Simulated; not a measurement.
MnAu:

```
Au Mn
1.0
     3.18872    0.00000    0.00000
     0.00000    3.18872    0.00000
     0.00000    0.00000    3.30986
Au Mn
1 1
Direct
  0.00000 0.00000 0.00000
  0.50000 0.50000 0.50000
```

The cell comes from a database or a generator and needn't be the stable form of this composition.

Base run:

* Program: an electronic-structure code
* Functional: PBEsol
* Potentials or basis: built-in PAW
* Cutoff: 420 eV (not typed: the program's choice for these potentials)
* k mesh: 7 × 7 × 7
* Occupations: fermi-dirac, width 0.05 eV
* Spin: collinear spin, ferromagnetic start
* Starting moments: [0.0, 2.0] μB
* Fixed moment: 2 μB

Its results: pressure -20.7 GPa; site moments Au -0.08; Mn +2.16 μB.

Q: The run is repeated on the same cell with these changes: fixed moment from 2 μB to 8 μB; moments at the start from [0.0, 2.0] to [0.0, 8.0]. What comes out?

A: Pressure 46.9 GPa; site moments Au +1.45; Mn +5.13 μB.

Caveats: the total moment is fixed, so each spin has its own Fermi level; the PAW data sets come from PBE, with cores solved anew for the run's functional, which leaves a small shift of forces and pressure; the thresholds are loose for stress; the pressure on the cell as given is tens of GPa (some runs).

Run times: of two timed runs behind this (PBEsol single point; inputs of 2 atoms), the shorter took 3.5 s of wall time and the longer 4.6 s, on 2 threads of Arm Neoverse V1. Launch command: `dft run input.yaml --threads 2 --pin off --max-ram 5632MiB --backend cpu --events-out ev --progress --plain --runs-dir out`. The hosts were shared, and the program was a development build.
